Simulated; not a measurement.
**FeO: the effect of target pressure**

FeO:

```
Fe O
1.0
    -1.60210    1.60210    2.08339
     1.60210   -1.60210    2.08339
     1.60210    1.60210   -2.08339
Fe O
1 1
Cartesian
  0.0000 0.0000 0.0000
  0.0000 0.0000 2.0834
```

The cell comes from a database or a generator and needn't be the stable form of this composition.

Alike in all runs:

| Quantity | Value |
| --- | --- |
| Program | unnamed code |
| Task | relaxation of cell and atoms |
| Functional | PBEsol |
| Potentials or basis | built-in PAW |
| Cutoff | 420 eV (not typed: the program's choice for these potentials) |
| k mesh | 12 × 12 × 12 |
| Occupations | fermi-dirac, width 0.05 eV |
| Spin | collinear spin, ferromagnetic start |
| Starting moments | [3.0, 0.0] μB |

Each run relaxes the cell or the atoms first.

```csv
target pressure,relaxed volume (Å³/atom),moment (μB)
0 GPa,9.57,4.00
2 GPa,9.48,4.00
5 GPa,9.35,3.99
10 GPa,9.15,3.97
20 GPa,?,?
```

Problem. What does the run with target pressure 20 GPa give?

Solution. Relaxed volume 8.76 Å³/atom; moment 3.87 μB.

Worked out: In Murnaghan's law V^(-B') rises as a straight line in P. The other rows fit best with B' = 3.1, V0 = 9.57 Å³/atom and B0 = 208 GPa, which gives 8.80 Å³/atom at 20 GPa, against the run's 8.76. A straight line through the other rows of the moment, of slope -0.00317 μB per GPa, extrapolates to 3.94 μB, against the run's 3.87.

Caveats: the plane-wave basis is chosen anew once the cell has moved, so the energies of steps on either side of that aren't comparable; a cell with one magnetic atom can't hold antiferromagnetic order, which such compounds often take; the PAW data sets come from PBE, with cores solved anew for the run's functional, which leaves a small shift of forces and pressure; the volume moved by over 15 % (some runs).

Timing: 5 timed runs behind this (PBEsol cell relaxation; inputs of 2 atoms) took 38 to 43 s of wall time each (median 39 s), on 2 threads of Intel Xeon Platinum 8259CL (Skylake/Cascade Lake). Launch command: `dft run input.yaml --threads 2 --pin off --max-ram 5632MiB --backend cpu --events-out ev --progress --plain --runs-dir out`. The hosts were shared, so the times are rough. The program was a development build.
